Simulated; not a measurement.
# YB2: relaxation of cell and atoms

The calculation used DFT, LDA, all-electron LAPW, scalar-relativistic.

Command: `dft run input.yaml --threads 1 --pin off --max-ram 3072MiB --backend cpu --events-out ev --progress --plain --runs-dir out` The run took 44 s on 1 thread of Arm Neoverse V2, with other jobs on the host.

```yaml
crystal:
  lattice:
    - [3.3042, 0.0, 0.0]
    - [-1.6521, 2.8615211392, 0.0]
    - [0.0, 0.0, 3.8465]
  atoms:
    - { symbol: "Y", position: [0.0, 0.0, 0.0] }
    - { symbol: B, position: [0.3333333333, 0.6666666667, 0.5] }
    - { symbol: B, position: [0.6666666667, 0.3333333333, 0.5] }
kpoints:
  mp_grid: { grid: [11, 11, 9] }
scf:
  occupations: { method: fermi_dirac, width: 0.05 }
hamiltonian:
  xc: lda
  pseudopotentials: { kind: all_electron, lapw: { basis_error: 0.001 } }
output:
  forces: true
  stress: true
relax:
  f_tol: 0.005
  max_steps: 80
  cell: {}
```

Spin polarisation is left out, and whether a magnetic state lies lower isn't shown here.

The cell comes from COD entry 1510853, which wasn't checked; take it as a given geometry.

Each frame lists the cell vectors (Å), then Cartesian positions (Å); symmetry keeps all forces zero. Free energies count from the first step, -93358.3752 eV.

The walk took 6 evaluations in all; steps that aren't listed are left out.

Step 1: E = 0.0 meV, P = -7.79 GPa

```
cell 3.3042 0.0000 0.0000 -1.6521 2.8615 0.0000 0.0000 0.0000 3.8465
Y     0.0000    0.0000    0.0000
B     0.0000    1.9077    1.9232
B     1.6521    0.9538    1.9232
```

Step 2:

```
cell 3.2426 0.0000 0.0000 -1.6213 2.8082 0.0000 0.0000 0.0000 3.6713
Y     0.0000    0.0000    0.0000
B     0.0000    1.8721    1.8357
B     1.6213    0.9361    1.8357
```

Step 3: E = -39.5 meV, P = 0.28 GPa

```
cell 3.2322 0.0000 0.0000 -1.6161 2.7991 0.0000 0.0000 0.0000 3.8292
Y     0.0000    0.0000    0.0000
B     0.0000    1.8661    1.9146
B     1.6161    0.9330    1.9146
```

Step 4: E = -42.5 meV, P = 0.07 GPa

```
cell 3.2485 0.0000 0.0000 -1.6242 2.8132 0.0000 0.0000 0.0000 3.7960
Y     0.0000    0.0000    0.0000
B     0.0000    1.8755    1.8980
B     1.6242    0.9377    1.8980
```

Task: Give the energy, pressure of step 2.

Result: E = +9.2 meV, P = 7.50 GPa, step rejected
```
Y     0.0000    0.0000    0.0000
B     0.0000    1.8721    1.8357
B     1.6213    0.9361    1.8357
```

Task: How does the relaxation end?

Result: It converges, with a = 3.247 Å, b = 3.247 Å, c = 3.800 Å, α = 90.00°, β = 90.00°, γ = 120.00° (conventional cell, space group P6/mmm). The last solve (on a basis chosen afresh for the final cell, so its energy is not quite comparable) gives E = -42.6 meV, P = 0.00 GPa:
```
cell 3.2472 0.0000 0.0000 -1.6236 2.8121 0.0000 0.0000 0.0000 3.8003
Y     0.0000    0.0000    0.0000
B     0.0000    1.8748    1.9002
B     1.6236    0.9374    1.9002
```
